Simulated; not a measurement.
# Rutile TiO2, cell of 6 atoms

Wanted: energy, pressure and frontier levels of the defect-free cell (PBEsol, HSE06 and r²SCAN).

Program: an electronic-structure code, PAW, plane waves. These are calculated values, not measurements.

## Step 1: Starting point

6 atoms (2 Ti, 4 O); a = 4.591 Å, b = 4.591 Å, c = 2.939 Å, α = 90.00°, β = 90.00°, γ = 90.00°.

The runs, in order: (2) PBEsol single point at a 5×5×8 mesh, on 7 threads of Arm Neoverse-V2; (3) HSE06 single point at a 5×5×8 mesh, on 7 threads of Arm Neoverse-V2; (4) r²SCAN single point at a 5×5×8 mesh, on 7 threads of Arm Neoverse-V2.

As a file:

```cif
data_structure
_symmetry_space_group_name_H-M 'P 1'
_symmetry_Int_Tables_number 1
_cell_length_a 4.5914
_cell_length_b 4.5914
_cell_length_c 2.9389
_cell_angle_alpha 90.000
_cell_angle_beta 90.000
_cell_angle_gamma 90.000
_cell_volume 61.95
loop_
_atom_site_label
_atom_site_type_symbol
_atom_site_fract_x
_atom_site_fract_y
_atom_site_fract_z
_atom_site_occupancy
Ti1 Ti 0.00000 0.00000 0.00000 1
Ti2 Ti 0.50000 0.50000 0.50000 1
O1 O 0.30446 0.30446 0.00000 1
O2 O 0.69554 0.69554 0.00000 1
O3 O 0.19554 0.80446 0.50000 1
O4 O 0.80446 0.19554 0.50000 1
```

## Step 2: Single point with PBEsol

Input file in.yaml:

```yaml
crystal:
  lattice:
    - [4.591414, 0.000000, 0.000000]
    - [0.000000, 4.591414, 0.000000]
    - [0.000000, 0.000000, 2.938871]
  atoms:
    - { symbol: Ti, position: [0.000000, 0.000000, 0.000000] }
    - { symbol: Ti, position: [0.500000, 0.500000, 0.500000] }
    - { symbol: O, position: [0.304456, 0.304456, 0.000000] }
    - { symbol: O, position: [0.695544, 0.695544, 0.000000] }
    - { symbol: O, position: [0.195544, 0.804456, 0.500000] }
    - { symbol: O, position: [0.804456, 0.195544, 0.500000] }
kpoints:
  mp_grid: { grid: [5, 5, 8] }
  band_path: { path: [VBM, CBM], npoints: 2 }
hamiltonian:
  xc: pbesol
scf:
  occupations: { method: fermi_dirac, width: 0.01 }
output:
  forces: true
  eigenvalues: true
  stress: true
  populations: true
```

## Step 3: HSE06 single point

Edit in.yaml of step 2 so:

```diff
@@ -16,3 +16,3 @@
 hamiltonian:
-  xc: pbesol
+  xc: hse06
 scf:
@@ -22,3 +22,2 @@
   eigenvalues: true
-  stress: true
   populations: true
```

## Step 4: r²SCAN on the same atoms

Edit in.yaml of step 3 so:

```diff
@@ -16,3 +16,3 @@
 hamiltonian:
-  xc: hse06
+  xc: r2scan
 scf:
```

Q: Predict the outcome of this session. Wanted: for each run, top filled to lowest empty; gap over the zone; energy; pressure.

As calculated:

```
 level                    time  top filled to lowest empty (eV)  gap over the zone (eV)  energy (eV/atom)  pressure (GPa)
PBEsol   1.5 s (7 CPU threads)                             1.87                    1.87        -1199.9346            0.00
 HSE06  15 min (7 CPU threads)                             3.40                    3.40        -1212.6378               -
r²SCAN   3.1 s (7 CPU threads)                             2.24                    2.24        -1215.4290               -
```

At the same k points, PBEsol gives a spacing 1.53 eV smaller and r²SCAN gives a spacing 1.16 eV smaller than the 3.40 eV of HSE06. A measured gap of Ti2O4 is 3.03 eV (direct; 1.6 K; quoted in “Shallow Valence Band of Rutile GeO2 and P-type Doping”, 2020, arxiv:2011.08928); the PBEsol 1.87 eV misses it by -38.3 %. 3 values of this kind are on record in papers (3.02 to 3.05 eV); this one was drawn at random among those near their median. Other levels miss it by +12 % (HSE06), -26 % (r²SCAN). The calculated gaps hold no lattice vibrations or excitons.

**Sources of the measured values.**

From “Shallow Valence Band of Rutile GeO2 and P-type Doping”, 2020, arxiv:2011.08928, for a bulk crystal of Ti2O4 at 1.6 K: band gap 3.03 eV (direct).
